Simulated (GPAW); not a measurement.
# MgB2 (P6/mmm) in GPAW: a series of runs

One crystal, MgB2, is run at these levels: PBEsol+D3(BJ), PBEsol+D3(BJ)+ATM; tasks: relaxation of cell and atoms.

Everything below comes from runs of GPAW 26.7.0. Logs are shortened: lines on timing, memory, paths and dates and some standing lists are left out, and cuts for length are marked. The log counts tension as positive stress, the text compression.

## Step 1: The structure

Symmetry: P6/mmm, No. 191, hexagonal system. The conventional cell has a = 3.085 Å, b = 3.085 Å, c = 3.523 Å, α = 90.00°, β = 90.00°, γ = 120.00°. Mg (site symmetry 6/mmm) has 12 B at 2.51 Å as nearest neighbours. B (site symmetry -6m2) has 3 B at 1.78 Å as nearest neighbours.

## Step 2: Relaxation of cell and atoms, PBEsol+D3(BJ)

run.py reads:

```python
from ase import Atoms
from ase.calculators.mixing import SumCalculator
from ase.filters import FrechetCellFilter
from ase.io import write
from ase.optimize import BFGS
from dftd3.ase import DFTD3
from gpaw import GPAW, PW, setup_paths

setup_paths.insert(0, '.')

atoms = Atoms(['Mg', 'B', 'B'],
              cell=[[3.085, 0.0, 0.0],
                    [-1.5425, 2.6716883707, 0.0],
                    [0.0, 0.0, 3.523]],
              scaled_positions=[[0.0, 0.0, 0.0],
                                [0.6666666667, 0.3333333333, 0.5],
                                [0.3333333333, 0.6666666667, 0.5]],
              pbc=True)

calc = GPAW(mode=PW(800),
            xc='PBEsol',
            kpts={'size': (7, 7, 6), 'gamma': True},
            occupations={'name': 'fermi-dirac', 'width': 0.05},
            nbands=17,
            convergence={'density': 1e-05, 'forces': 0.0001},
            maxiter=150,
            txt='gpaw.txt')
atoms.calc = SumCalculator([calc, DFTD3(method='pbesol', damping='d3bj')])
opt = BFGS(FrechetCellFilter(atoms), trajectory='relax.traj', logfile='-')
done = opt.run(fmax=0.02, steps=60)
calc.write('gs.gpw')
write('result.traj', atoms)
print('Converged:', done)
print('Cell:', atoms.cell.cellpar().round(4))
print('Volume:', round(atoms.get_volume(), 4))
print(atoms.get_scaled_positions().round(5))
```

Potentials or basis: PAW data sets generated in the run's folder for this functional, pw.

On the command line:

```sh
$ gpaw-setup -f PBEsol B Mg
$ OMP_NUM_THREADS=1 python run.py
```

gpaw.txt:

```text
__  _  _
 | _ |_)|_||  |
 |__||  | ||/\| - 26.7.0

Input parameters:
  mode=PW(ecut=800.0),
  convergence={'density': 1e-05, 'forces': 0.0001},
  kpts=MonkhorstPack(size=(7, 7, 6), gamma=True),
  maxiter=150,
  nbands=17,
  occupations=Occupations(name='fermi-dirac', width=0.05),
  xc=XC(name='PBEsol')

Diagonalizing LCAO Hamiltonian
Converting LCAO to pw mode

         B  B

       Mg

Atoms  # Å, Bohr magnetons
|   | symbol |         x |        y |        z |    initial magnetic moments |
|---|--------|-----------|----------|----------|-----------------------------|
| 0 |     Mg |  0.000000 | 0.000000 | 0.000000 | ( 0.0000,  0.0000,  0.0000) |
| 1 |      B |  1.542500 | 0.890563 | 1.761500 | ( 0.0000,  0.0000,  0.0000) |
| 2 |      B | -0.000000 | 1.781126 | 1.761500 | ( 0.0000,  0.0000,  0.0000) |

Unit cell  # Å
| periodic |         x |        y |        z |  lengths |     angles |
|----------|-----------|----------|----------|----------|------------|
|      yes |  3.085000 | 0.000000 | 0.000000 | 3.085000 |  90.000000 |
|      yes | -1.542500 | 2.671688 | 0.000000 | 3.085000 |  90.000000 |
|      yes |  0.000000 | 0.000000 | 3.523000 | 3.523000 | 120.000000 |

Number of symmetries: 24
Symmetry operations  # r_c * U_cc + t_c -> r_c
|    | kind |            matrix            |
|----|------|------------------------------|
|  0 |  σ   |  1, 1, 0,  0,-1, 0,  0, 0, 1 |
|  1 |  C2  |  1, 1, 0,  0,-1, 0,  0, 0,-1 |
|  2 |  C6  |  1, 1, 0, -1, 0, 0,  0, 0, 1 |
|  3 |  S6  |  1, 1, 0, -1, 0, 0,  0, 0,-1 |
|  4 |  E   |  1, 0, 0,  0, 1, 0,  0, 0, 1 |
|  5 |  σ   |  1, 0, 0,  0, 1, 0,  0, 0,-1 |
|  6 |  σ   |  1, 0, 0, -1,-1, 0,  0, 0, 1 |
|  7 |  C2  |  1, 0, 0, -1,-1, 0,  0, 0,-1 |
|  8 |  σ   |  0, 1, 0,  1, 0, 0,  0, 0, 1 |
|  9 |  C2  |  0, 1, 0,  1, 0, 0,  0, 0,-1 |
| 10 |  C3  |  0, 1, 0, -1,-1, 0,  0, 0, 1 |
| 11 |  S3  |  0, 1, 0, -1,-1, 0,  0, 0,-1 |
| 12 |  C6  |  0,-1, 0,  1, 1, 0,  0, 0, 1 |
| 13 |  S6  |  0,-1, 0,  1, 1, 0,  0, 0,-1 |
[... 182 lines left out ...]
|          4 |        -5.264 |     2.000 |
|          5 |         4.208 |     2.000 |
|          6 |         7.494 |     0.000 |
|          7 |         7.494 |     0.000 |
|          8 |         8.778 |     0.000 |
|          9 |        13.401 |     0.000 |
|         10 |        13.401 |     0.000 |
|         11 |        15.245 |     0.000 |
|         12 |        17.074 |     0.000 |
|         13 |        19.706 |     0.000 |
|        ... |               |           |
|         16 |        26.173 |     0.000 |

No gap
No difference between direct/indirect transitions

Stress tensor  # eV/Ang^3
|         x |        y |        z |
|-----------|----------|----------|
|  0.025196 | 0.000000 | 0.000000 |
| -0.000000 | 0.025196 | 0.000000 |
|  0.000000 | 0.000000 | 0.010770 |

Forces  # eV/Ang
|       x |        y |       z |
|---------|----------|---------|
| 0.00000 |  0.00000 | 0.00000 |  # Mg   0
| 0.00000 |  0.00000 | 0.00000 |  # B    1
| 0.00000 | -0.00000 | 0.00000 |  # B    2

Interpolating wave functions to new cell

         B  B

       Mg

Atoms  # Å, Bohr magnetons
|   | symbol |         x |         y |        z |    initial magnetic moments |
|---|--------|-----------|-----------|----------|-----------------------------|
| 0 |     Mg | -0.000000 | -0.000000 | 0.000000 | ( 0.0000,  0.0000,  0.0000) |
| 1 |      B |  1.538953 |  0.888515 | 1.758632 | ( 0.0000,  0.0000,  0.0000) |
| 2 |      B | -0.000000 |  1.777030 | 1.758632 | ( 0.0000,  0.0000,  0.0000) |

Unit cell  # Å
| periodic |         x |        y |        z |  lengths |     angles |
|----------|-----------|----------|----------|----------|------------|
|      yes |  3.077906 | 0.000000 | 0.000000 | 3.077906 |  90.000000 |
|      yes | -1.538953 | 2.665544 | 0.000000 | 3.077906 |  90.000000 |
|      yes |  0.000000 | 0.000000 | 3.517265 | 3.517265 | 120.000000 |

Number of symmetries: 24
Symmetry operations  # r_c * U_cc + t_c -> r_c
|    | kind |            matrix            |
|----|------|------------------------------|
|  0 |  σ   |  1, 1, 0,  0,-1, 0,  0, 0, 1 |
|  1 |  C2  |  1, 1, 0,  0,-1, 0,  0, 0,-1 |
|  2 |  C6  |  1, 1, 0, -1, 0, 0,  0, 0, 1 |
|  3 |  S6  |  1, 1, 0, -1, 0, 0,  0, 0,-1 |
|  4 |  E   |  1, 0, 0,  0, 1, 0,  0, 0, 1 |
|  5 |  σ   |  1, 0, 0,  0, 1, 0,  0, 0,-1 |
|  6 |  σ   |  1, 0, 0, -1,-1, 0,  0, 0, 1 |
|  7 |  C2  |  1, 0, 0, -1,-1, 0,  0, 0,-1 |
|  8 |  σ   |  0, 1, 0,  1, 0, 0,  0, 0, 1 |
|  9 |  C2  |  0, 1, 0,  1, 0, 0,  0, 0,-1 |
| 10 |  C3  |  0, 1, 0, -1,-1, 0,  0, 0, 1 |
| 11 |  S3  |  0, 1, 0, -1,-1, 0,  0, 0,-1 |
| 12 |  C6  |  0,-1, 0,  1, 1, 0,  0, 0, 1 |
| 13 |  S6  |  0,-1, 0,  1, 1, 0,  0, 0,-1 |
[... 143 lines left out ...]
SCF iterations
|iter     | |      energy | eigst |  dens |force |
|---------|-|-------------|-------|-------|------|
|iter:   1| |  -16.431621 | -2.69 |       |      |
|iter:   2| |  -16.431605 | -5.29 | -2.93 |      |
|iter:   3| |  -16.431496c| -5.52 | -2.96 |      |
|iter:   4| |  -16.431498c| -6.77 | -3.69 |      |
|iter:   5| |  -16.431498c| -7.82c| -4.23 |      |
|iter:   6| |  -16.431498c| -8.88c| -4.90 |      |
|iter:   7| |  -16.431498c| -9.08c| -5.89c|      |
|iter:   8| |  -16.431498c|-10.32c| -6.40c|-16.38c|

Converged in 8 steps
Energy contributions relative to reference atoms: (reference = -6769.400023)

Energy contributions:
  Kinetic:          10.864317
  Coulomb:          -6.826895
  Zero:             -0.034484
  External:          0.000000
  Xc:              -20.430961
  Entropy:          -0.006949
  Spinorbit:         0.000000
  ----------------------------
  Free energy:     -16.434972
  Extrapolated:    -16.431498
[... 11 lines left out ...]
|          4 |        -5.246 |     2.000 |
|          5 |         4.245 |     2.000 |
|          6 |         7.558 |     0.000 |
|          7 |         7.558 |     0.000 |
|          8 |         8.838 |     0.000 |
|          9 |        13.491 |     0.000 |
|         10 |        13.491 |     0.000 |
|         11 |        15.380 |     0.000 |
|         12 |        17.189 |     0.000 |
|         13 |        19.838 |     0.000 |
|        ... |               |           |
|         16 |        26.331 |     0.000 |

No gap
No difference between direct/indirect transitions

Stress tensor  # eV/Ang^3
|         x |         y |        z |
|-----------|-----------|----------|
|  0.018249 | -0.000000 | 0.000000 |
| -0.000000 |  0.018249 | 0.000000 |
|  0.000000 |  0.000000 | 0.007043 |

Forces  # eV/Ang
|        x |        y |       z |
|----------|----------|---------|
|  0.00000 |  0.00000 | 0.00000 |  # Mg   0
| -0.00000 | -0.00000 | 0.00000 |  # B    1
| -0.00000 |  0.00000 | 0.00000 |  # B    2
[... 748 lines left out ...]
Atoms  # Å, Bohr magnetons
|   | symbol |         x |         y |         z |    initial magnetic moments |
|---|--------|-----------|-----------|-----------|-----------------------------|
| 0 |     Mg | -0.000000 | -0.000000 | -0.000000 | ( 0.0000,  0.0000,  0.0000) |
| 1 |      B |  1.519104 |  0.877055 |  1.734879 | ( 0.0000,  0.0000,  0.0000) |
| 2 |      B | -0.000000 |  1.754110 |  1.734879 | ( 0.0000,  0.0000,  0.0000) |

Unit cell  # Å
| periodic |         x |        y |         z |  lengths |     angles |
|----------|-----------|----------|-----------|----------|------------|
|      yes |  3.038207 | 0.000000 |  0.000000 | 3.038207 |  90.000000 |
|      yes | -1.519104 | 2.631165 | -0.000000 | 3.038207 |  90.000000 |
|      yes | -0.000000 | 0.000000 |  3.469759 | 3.469759 | 120.000000 |

Number of symmetries: 24
Symmetry operations  # r_c * U_cc + t_c -> r_c
|    | kind |            matrix            |
|----|------|------------------------------|
|  0 |  σ   |  1, 1, 0,  0,-1, 0,  0, 0, 1 |
|  1 |  C2  |  1, 1, 0,  0,-1, 0,  0, 0,-1 |
|  2 |  C6  |  1, 1, 0, -1, 0, 0,  0, 0, 1 |
|  3 |  S6  |  1, 1, 0, -1, 0, 0,  0, 0,-1 |
|  4 |  E   |  1, 0, 0,  0, 1, 0,  0, 0, 1 |
|  5 |  σ   |  1, 0, 0,  0, 1, 0,  0, 0,-1 |
|  6 |  σ   |  1, 0, 0, -1,-1, 0,  0, 0, 1 |
|  7 |  C2  |  1, 0, 0, -1,-1, 0,  0, 0,-1 |
|  8 |  σ   |  0, 1, 0,  1, 0, 0,  0, 0, 1 |
|  9 |  C2  |  0, 1, 0,  1, 0, 0,  0, 0,-1 |
| 10 |  C3  |  0, 1, 0, -1,-1, 0,  0, 0, 1 |
| 11 |  S3  |  0, 1, 0, -1,-1, 0,  0, 0,-1 |
| 12 |  C6  |  0,-1, 0,  1, 1, 0,  0, 0, 1 |
| 13 |  S6  |  0,-1, 0,  1, 1, 0,  0, 0,-1 |
[... 195 lines left out ...]
Stress tensor  # eV/Ang^3
|         x |         y |         z |
|-----------|-----------|-----------|
| -0.025607 |  0.000000 |  0.000000 |
|  0.000000 | -0.025607 |  0.000000 |
|  0.000000 |  0.000000 | -0.023141 |

Forces  # eV/Ang
|        x |       y |       z |
|----------|---------|---------|
|  0.00000 | 0.00000 | 0.00000 |  # Mg   0
| -0.00000 | 0.00000 | 0.00000 |  # B    1
|  0.00000 | 0.00000 | 0.00000 |  # B    2

Interpolating wave functions to new cell

         B  B

       Mg

Atoms  # Å, Bohr magnetons
|   | symbol |         x |         y |         z |    initial magnetic moments |
|---|--------|-----------|-----------|-----------|-----------------------------|
| 0 |     Mg | -0.000000 | -0.000000 | -0.000000 | ( 0.0000,  0.0000,  0.0000) |
| 1 |      B |  1.519219 |  0.877122 |  1.731939 | ( 0.0000,  0.0000,  0.0000) |
| 2 |      B | -0.000000 |  1.754244 |  1.731939 | ( 0.0000,  0.0000,  0.0000) |

Unit cell  # Å
| periodic |         x |        y |         z |  lengths |     angles |
|----------|-----------|----------|-----------|----------|------------|
|      yes |  3.038439 | 0.000000 | -0.000000 | 3.038439 |  90.000000 |
|      yes | -1.519219 | 2.631365 |  0.000000 | 3.038439 |  90.000000 |
|      yes | -0.000000 | 0.000000 |  3.463878 | 3.463878 | 120.000000 |

Number of symmetries: 24
Symmetry operations  # r_c * U_cc + t_c -> r_c
|    | kind |            matrix            |
|----|------|------------------------------|
|  0 |  σ   |  1, 1, 0,  0,-1, 0,  0, 0, 1 |
|  1 |  C2  |  1, 1, 0,  0,-1, 0,  0, 0,-1 |
|  2 |  C6  |  1, 1, 0, -1, 0, 0,  0, 0, 1 |
|  3 |  S6  |  1, 1, 0, -1, 0, 0,  0, 0,-1 |
|  4 |  E   |  1, 0, 0,  0, 1, 0,  0, 0, 1 |
|  5 |  σ   |  1, 0, 0,  0, 1, 0,  0, 0,-1 |
|  6 |  σ   |  1, 0, 0, -1,-1, 0,  0, 0, 1 |
|  7 |  C2  |  1, 0, 0, -1,-1, 0,  0, 0,-1 |
|  8 |  σ   |  0, 1, 0,  1, 0, 0,  0, 0, 1 |
|  9 |  C2  |  0, 1, 0,  1, 0, 0,  0, 0,-1 |
| 10 |  C3  |  0, 1, 0, -1,-1, 0,  0, 0, 1 |
| 11 |  S3  |  0, 1, 0, -1,-1, 0,  0, 0,-1 |
| 12 |  C6  |  0,-1, 0,  1, 1, 0,  0, 0, 1 |
| 13 |  S6  |  0,-1, 0,  1, 1, 0,  0, 0,-1 |
[... 202 lines left out ...]
Forces  # eV/Ang
|        x |        y |       z |
|----------|----------|---------|
|  0.00000 | -0.00000 | 0.00000 |  # Mg   0
| -0.00000 | -0.00000 | 0.00000 |  # B    1
|  0.00000 |  0.00000 | 0.00000 |  # B    2

# Writing to gs.gpw (mode='')
```

It took 39 s on 1 thread of Intel Xeon 6975P-C (Granite Rapids), shared host; peak memory 0.24 GiB.

What came out:

```yaml
Free_energy: -17.1655 eV
Relaxed_volume: 9.23 Å³/atom
Relaxed_cell: a = 3.038 Å, b = 3.038 Å, c = 3.464 Å, α = 90.00°, β = 90.00°, γ = 120.00°
Space_group_after_relaxing_to_0.05_Å: P6/mmm (No. 191)
Energy_gained_by_relaxing: 10.1 meV/atom
Ionic_steps: 7
Pressure_after_relaxing: -0.2 GPa
Band_gap_on_the_k_mesh: none (metal or under the smearing width)
Dispersion_energy_per_atom: -0.246 eV
```

Step by step:
```csv
step,energy change (eV),largest force (eV/Å),pressure (GPa),volume (Å³)
1,0.0000,0.0000,-7.22,29.04
2,-0.0076,0.0000,-6.33,28.86
3,-0.0299,0.0000,0.15,27.68
4,-0.0301,0.0000,-0.11,27.72
5,-0.0302,0.0000,-0.31,27.75
6,-0.0304,0.0000,-0.36,27.74
7,-0.0304,0.0000,-0.18,27.69
```

Final structure:
```
Mg B
1.0
     3.03844    0.00000    0.00000
    -1.51922    2.63137    0.00000
     0.00000    0.00000    3.46388
Mg B
1 2
Direct
  0.00000 0.00000 0.00000
  0.66667 0.33333 0.50000
  0.33333 0.66667 0.50000
```

Levels at points of the mesh, in eV from the Fermi level:
| k point | band 5 | band 6 | band 7 | band 8 | band 9 | band 10 | band 11 | band 12 |
| --- | --- | --- | --- | --- | --- | --- | --- | --- |
| (0.00, 0.00, 0.00) | -12.54 | -2.86 | 0.53 | 0.53 | 1.93 | 6.60 | 6.60 | 8.74 |
| (0.00, 0.00, 0.50) | -11.18 | -7.50 | 0.93 | 0.93 | 6.91 | 6.91 | 8.36 | 10.55 |

Caveat: the real-space grid changes only in steps as the cell moves; pairwise dispersion overbinds metals, which lowers pressure and volume.

(Continued in part 2 of 2.)
